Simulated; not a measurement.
# HfC: what the functional changes, part 2 of 2

Aim: hold the geometry of HfC and change the functional (LDA, PBEsol, r²SCAN), with LAPW and PAW, to see how pressure and electronic structure move. Some runs scale the volume too.

Several functionals; a database cell (COD). Earlier steps stand in the parts before.

### Step 6. PBEsol, LAPW, volume × 1.04

Input file input.yaml:

```yaml
crystal:
  lattice:
    - [0.0, 2.3555956139, 2.3555956139]
    - [2.3555956139, 0.0, 2.3555956139]
    - [2.3555956139, 2.3555956139, 0.0]
  atoms:
    - { symbol: Hf, position: [0.5, 0.5, 0.5] }
    - { symbol: C, position: [0.0, 0.0, 0.0] }
kpoints:
  mp_grid: { grid: [12, 12, 12] }
scf:
  occupations: { method: fermi_dirac, width: 0.05 }
hamiltonian:
  xc: pbesol
  pseudopotentials: { kind: all_electron, lapw: { basis_error: 0.00025 } }
output:
  forces: true
  stress: true
  eigenvalues: true
```

Output, shortened:

```text
LAPW: plane waves up to 9.493 Å⁻¹, error target 2.5e-4 eV per atom; small_component_spin mean_spin; C in spheres of 0.977 Å, 6 of its electrons in bands, Dirac shells []; Hf in spheres of 1.379 Å, 42 of its electrons in bands, Dirac shells []
[...]
Pseudopotentials: kind: all_electron
Pseudopotential: Hf, LAPW, valence charge 42, Koelling and Harmon's equation, gaussian nucleus
Pseudopotential: C, LAPW, valence charge 6, Koelling and Harmon's equation, gaussian nucleus
Functional definition: PBEsol
[...]
Crystal: 2 atoms, lattice volume = 26.142 Å³
Basis set: ecut = 343.336749076576 eV, 339 PW (Γ), exchange–correlation at level 2
Bands: 29, of which v1, the nominal top of the filled ones, is band 24 counted from 1 (23 counted from 0)
Symmetry: 48 space group operations
Space group: Fm-3m (ITA 225), of the structure as read, at distance tolerance 3.0e-5 Å
k-points: 72 of 1728
[...]
SCF iter   1: F=—  HF=-411163.347604 eV  |F-HF|=—  |Δ(HF+E_count)|=         —  Δρ=1.21e-1  dr2=5.56e0  ethr=1.16e-2  ⟨swp⟩=2.0  Hψ=12460  notcnv=0
[...]
the basis was enlarged: its passes take 671.2 KiB over the memory plan, 1 of 1 planned eigensolver slots
[...]
SCF iter   8: F=-411161.459218 eV  HF=-411161.459218 eV  |F-HF|=5.24e-10  |Δ(HF+E_count)|=   4.99e-7  Δρ=9.05e-7  dr2=1.11e-10  ethr=3.04e-10  ⟨swp⟩=3.0  Hψ=6580  notcnv=0
[...]
SCF converged after 8 iterations
Free energy (F): -411161.459218 eV
[...]
E sigma→0 (E₀):  -411161.458083 eV
Entropy (-TS):   -0.002271 eV (-1.136 meV/atom)
Fermi energy:    19.490086 eV
[...]
--- Forces (eV/Å), atoms counted from 1 ---
  atom   1  Hf    -0.00000000     0.00000000     0.00000000
  atom   2  C     -0.00000000     0.00000000    -0.00000000
[...]
--- Stress (GPa, compression-positive) ---
      -14.526515       0.000000      -0.000000
        0.000000     -14.526515       0.000000
       -0.000000       0.000000     -14.526515
  P = ⅓ Tr σ = -14.5265 GPa (-145.265 kbar)
--- Band table (eV; the first three rows and the last of 72) ---
[...]
```

Wall time 19 s (1 thread, shared host).

This run gives: pressure -14.53 GPa; no gap.

### Step 7. PBEsol, PAW, volume × 1.04

Changes to input.yaml since step 6:

```diff
@@ -14,3 +14,3 @@
   xc: pbesol
-  pseudopotentials: { kind: all_electron, lapw: { basis_error: 0.00025 } }
+  pseudopotentials: { kind: paw }
 output:
@@ -19 +19,2 @@
   eigenvalues: true
+  efg: { contact_densities: true }
```

Output, shortened:

```text
Hf: output.efg is read without spin–orbit coupling, which moves field gradients at and beside such atoms by some per cent and up to a factor of two; PAW files take it under magnetization.noncollinear and magnetization.spin_orbit
[...]
[... 4 set-up lines as earlier in the session ...]
[...]
Crystal: 2 atoms, lattice volume = 26.142 Å³
Basis set: ecut = 420 eV, 531 PW (Γ), exchange–correlation on 48×48×48 points (8 copies of the dense FFT grid, shifted against one another)
Bands: 19, of which v1, the nominal top of the filled ones, is band 15 counted from 1 (14 counted from 0)
[... 2 set-up lines as earlier in the session ...]
k-points: 72 of 1728
[...]
  atom   1  Hf     0.00000000    -0.00000000     0.00000000
  atom   2  C     -0.00000000     0.00000000     0.00000000
[...]
--- Stress (GPa, compression-positive) ---
      -14.568539      -0.000000      -0.000000
        0.000000     -14.568539      -0.000000
        0.000000      -0.000000     -14.568539
  P = ⅓ Tr σ = -14.5685 GPa (-145.685 kbar)
--- PAW observables at the nuclei: V_zz in 10²¹ V/m², potentials from the cell's mean, atoms counted from 1 ---
  atom   1  Hf V_zz =    +0.000000   η = 0.0000   by run symmetry: forbidden
            electrostatic potential = -14183.577234 V   contact ρ = 7519027.211038 e/Å³
  atom   2  C  V_zz =    -0.000000   η = 0.0000   by run symmetry: forbidden
            electrostatic potential = -426.151198 V   contact ρ = 861.993137 e/Å³
--- Band table (eV; the first three rows and the last of 72) ---
  k-point 0: bands = ["-42.0957", "-10.5605", "-10.5605", "-10.5605", "7.0288", "7.9229", "7.9359", "7.9359", "7.9359", "8.0043", "8.0043", "8.0043", "20.1781", "20.1781", "20.1781", "20.4427", "20.4427", "20.4427", "22.3541"]
[...]
```

Run time: 4 s. Hardware: 1 thread, shared host.

This run gives: pressure -14.57 GPa; no gap.

### Step 8. r²SCAN, LAPW

Input file input.yaml:

```yaml
crystal:
  lattice:
    - [0.0, 2.325, 2.325]
    - [2.325, 0.0, 2.325]
    - [2.325, 2.325, 0.0]
  atoms:
    - { symbol: Hf, position: [0.5, 0.5, 0.5] }
    - { symbol: C, position: [0.0, 0.0, 0.0] }
kpoints:
  mp_grid: { grid: [12, 12, 12] }
  band_path:
    path:
      - [0.0, 0.0, 0.0]
      - [0.5, 0.0, 0.5]
      - [0.625, 0.25, 0.625]
      - [0.375, 0.375, 0.75]
      - [0.0, 0.0, 0.0]
      - [0.5, 0.5, 0.5]
      - [0.5, 0.25, 0.75]
      - [0.5, 0.0, 0.5]
    npoints: 5
scf:
  occupations: { method: fermi_dirac, width: 0.05 }
hamiltonian:
  xc: r2scan
  pseudopotentials: { kind: all_electron, lapw: { basis_error: 0.00025 } }
output:
  forces: true
  stress: true
  eigenvalues: true
```

Output, shortened:

```text
LAPW: plane waves up to 9.633 Å⁻¹, error target 2.5e-4 eV per atom; small_component_spin mean_spin; C in spheres of 0.962 Å, 6 of its electrons in bands, Dirac shells []; Hf in spheres of 1.363 Å, 42 of its electrons in bands, Dirac shells []
[...]
[... 3 set-up lines as earlier in the session ...]
Functional definition: r2SCAN
[...]
Crystal: 2 atoms, lattice volume = 25.136 Å³
Basis set: ecut = 353.55777407659434 eV, 339 PW (Γ), exchange–correlation at level 3
Bands: 29, of which v1, the nominal top of the filled ones, is band 24 counted from 1 (23 counted from 0)
[... 2 set-up lines as earlier in the session ...]
k-points: 72 of 1728
[...]
the basis was enlarged: its passes take 10.2 MiB over the memory plan, 1 of 1 planned eigensolver slots
[...]
SCF iter   2: F=-411334.463252 eV  HF=-411334.463251 eV  |F-HF|=2.62e-7  |Δ(HF+E_count)|=   7.47e-7  Δρ=1.12e-5  dr2=1.94e-9  dr2_τ=6.33e-9  ethr=1.47e-11  ⟨swp⟩=4.1  Hψ=7868  notcnv=0
[...]
the run goes on from the SCF that solved its state again
NSCF: frozen V_eff on 36 k-points
SCF converged after 11 iterations
Free energy (F): -411334.463252 eV
[...]
E sigma→0 (E₀):  -411334.462296 eV
Entropy (-TS):   -0.001911 eV (-0.955 meV/atom)
Fermi energy:    20.477383 eV
[...]
--- Forces (eV/Å), atoms counted from 1 ---
  atom   1  Hf    -0.00000000     0.00000000    -0.00000000
  atom   2  C      0.00000000    -0.00000000    -0.00000000
[...]
--- Stress (GPa, compression-positive) ---
       -1.417995      -0.000000       0.000000
       -0.000000      -1.417995       0.000000
        0.000000       0.000000      -1.417995
  P = ⅓ Tr σ = -1.4180 GPa (-14.180 kbar)
--- Band table (eV; the first three rows and the last of 72) ---
[...]
```

Run time: 44 s. Hardware: 1 thread, shared host.

This run gives: pressure -1.42 GPa; no gap.

### Step 9. r²SCAN, PAW

Changes to input.yaml since step 8:

```diff
@@ -25,3 +25,3 @@
   xc: r2scan
-  pseudopotentials: { kind: all_electron, lapw: { basis_error: 0.00025 } }
+  pseudopotentials: { kind: paw }
 output:
@@ -30 +30,2 @@
   eigenvalues: true
+  efg: { contact_densities: true }
```

Output, shortened:

```text
Hf: output.efg is read without spin–orbit coupling, which moves field gradients at and beside such atoms by some per cent and up to a factor of two; PAW files take it under magnetization.noncollinear and magnetization.spin_orbit
[...]
[... 1 set-up line as earlier in the session ...]
Pseudopotential: Hf, paw, valence charge 26, recommended cutoff 500 eV (meta_gga)
Pseudopotential: C, paw, valence charge 4, recommended cutoff 500 eV (meta_gga)
[... 1 set-up line as earlier in the session ...]
[...]
Crystal: 2 atoms, lattice volume = 25.136 Å³
Basis set: ecut = 500 eV, 609 PW (Γ), exchange–correlation on 96×96×96 points (64 copies of the dense FFT grid, shifted against one another)
Bands: 19, of which v1, the nominal top of the filled ones, is band 15 counted from 1 (14 counted from 0)
[... 2 set-up lines as earlier in the session ...]
k-points: 72 of 1728
[...]
  atom   1  Hf     0.00000000     0.00000000     0.00000000
  atom   2  C     -0.00000000     0.00000000    -0.00000000
[...]
--- Stress (GPa, compression-positive) ---
       -1.456775      -0.000000       0.000000
       -0.000000      -1.456775      -0.000000
        0.000000       0.000000      -1.456775
  P = ⅓ Tr σ = -1.4568 GPa (-14.568 kbar)
--- PAW observables at the nuclei: V_zz in 10²¹ V/m², potentials from the cell's mean, atoms counted from 1 ---
  atom   1  Hf V_zz =    -0.000000   η = 0.0000   by run symmetry: forbidden
            electrostatic potential = -14185.619661 V   contact ρ = 7525036.276640 e/Å³
  atom   2  C  V_zz =    -0.000000   η = 0.0000   by run symmetry: forbidden
            electrostatic potential = -427.473445 V   contact ρ = 866.732708 e/Å³
--- Band table (eV; the first three rows and the last of 72) ---
  k-point 0: bands = ["-42.8582", "-10.6418", "-10.6418", "-10.6418", "7.0237", "8.7176", "8.7176", "8.7176", "8.7190", "8.8067", "8.8067", "8.8067", "21.1268", "21.1268", "21.1268", "21.6761", "21.6761", "21.6761", "23.5994"]
[...]
```

Run time: 7.4 s. Hardware: 1 thread, shared host.

Result: pressure -1.46 GPa; no gap.

### Step 10. Functionals side by side

```
                        run  pressure (GPa)  SCF cycles, all passes
                  LDA, LAPW          -11.78                       8
                   LDA, PAW          -11.86                       7
               PBEsol, LAPW           -6.47                       8
                PBEsol, PAW           -6.51                       6
PBEsol, LAPW, volume × 1.04          -14.53                       8
 PBEsol, PAW, volume × 1.04          -14.57                       6
               r²SCAN, LAPW           -1.42                      11
                r²SCAN, PAW           -1.46                       8
```

### Step 11. Results

The summary covers parts 1 to 2.

| quantity | value |
| --- | --- |
| pressure, LDA (LAPW) | -11.78 GPa |
| pressure, PBEsol (LAPW) | -6.47 GPa |
| pressure, r²SCAN (LAPW) | -1.42 GPa |
| pressure, PBEsol, LAPW, volume × 1.04 | -14.53 GPa |

In words: LAPW pressures run LDA (-11.8 GPa) < PBEsol (-6.5 GPa) < r²SCAN (-1.4 GPa); a lower pressure means a smaller equilibrium volume. Over the pairs set side by side here (LDA, PBEsol, PBEsol, r²SCAN), PAW stays within 0.08 GPa of LAPW. Spin-orbit coupling is left out, though the cell holds Hf; in elements this heavy it can shift bands and gaps by tenths of an eV.
